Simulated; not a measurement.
**What strain does to CsCaBr3 (Pm-3m)**

CsCaBr3 (Pm-3m) from a database of computed structures, relaxed with r2SCAN. The symmetry is Pm-3m (No. 221, cubic); a = 5.707 Å in the conventional setting, 37.17 Å³ an atom. Around Cs lie 12 Br at 4.04 Å; around Ca lie 6 Br at 2.85 Å; around Br lie 2 Ca at 2.85 Å and 4 Cs at 4.04 Å.

The axes x, y and z are those of this cell:
```
Cs Ca Br
1.0
     5.70663    0.00000    0.00000
     0.00000    5.70663    0.00000
     0.00000    0.00000    5.70663
Cs Ca Br
1 1 3
Direct
  0.00000 0.00000 0.00000
  0.50000 0.50000 0.50000
  0.50000 0.00000 0.50000
  0.00000 0.50000 0.50000
  0.50000 0.50000 0.00000
```

Unstrained: The PBE gap is indirect, 4.484 eV (R to Γ), below the direct gap of 4.732 eV at Γ. r2SCAN gives an indirect gap of 5.204 eV, from R to Γ; the least direct gap is 5.461 eV at Γ. With HSE06 the valence top lies at R and the conduction bottom at Γ, 5.637 eV higher; the smallest vertical gap, at Γ, is 5.894 eV. Meshes: PBE 4×4×4, r2SCAN 4×4×4, HSE06 4×4×4. Strains are changes of length per length. After each strain the atoms were relaxed again with r2SCAN within the symmetry that the strain leaves, so tilts or polar shifts that break it weren't tested; points keep the names that they have in the unstrained zone. Spin-unpolarised throughout; all numbers are computed.

Changes of the least gap in eV (an overlap counts as a negative gap):
```
                           strain  volume change (%)  space group     PBE  r2SCAN   HSE06  energy rise, r2SCAN (meV/atom)
         uniaxial -2.49 % along y               -2.5       P4/mmm  +0.058  +0.060  +0.061                             4.0
         uniaxial +1.87 % along x               +1.9       P4/mmm  -0.073  -0.077  -0.077                             1.8
isotropic +5.66 % on every length              +18.0        Pm-3m  -0.479  -0.497  -0.503                            61.0
```

Uniaxial -2.49 % along y, other directions held. HSE06: the gap goes from 5.637 to 5.698 eV (+0.061 eV). Stress change with r2SCAN, compression positive: xx +0.24, yy +1.42, zz +0.24 GPa.

Uniaxial +1.87 % along x, other directions held. HSE06: the gap goes from 5.637 to 5.560 eV (-0.077 eV). Stress change with r2SCAN, compression positive: xx -0.83, yy -0.16, zz -0.16 GPa.

Isotropic +5.66 % on every length. HSE06: the gap goes from 5.637 to 5.134 eV (-0.503 eV). Stress change with r2SCAN, compression positive: xx -2.53, yy -2.53, zz -2.53 GPa. For HSE06, dE_g/d ln V = -3.0 eV over this step.

The runs are scalar-relativistic, without spin-orbit coupling.

The meshes of the hybrids are coarse, so their gaps aren't converged to the digits shown.

Wall times with 5 atoms in the input: PBE single point (4 runs), 1.4 to 2.6 s each; r2SCAN single point (4 runs), 3.3 to 5.5 s each; HSE06 single point (4 runs), 67 to 85 s each. They ran on 4 threads of Arm Neoverse V1. Launch command: `dft run input.yaml --threads 4 --pin off --max-ram 4608MiB --backend cpu --events-out ev --progress --plain --runs-dir out`. This isn't a like-for-like benchmark. The hosts were shared with other jobs. The program was a development build.
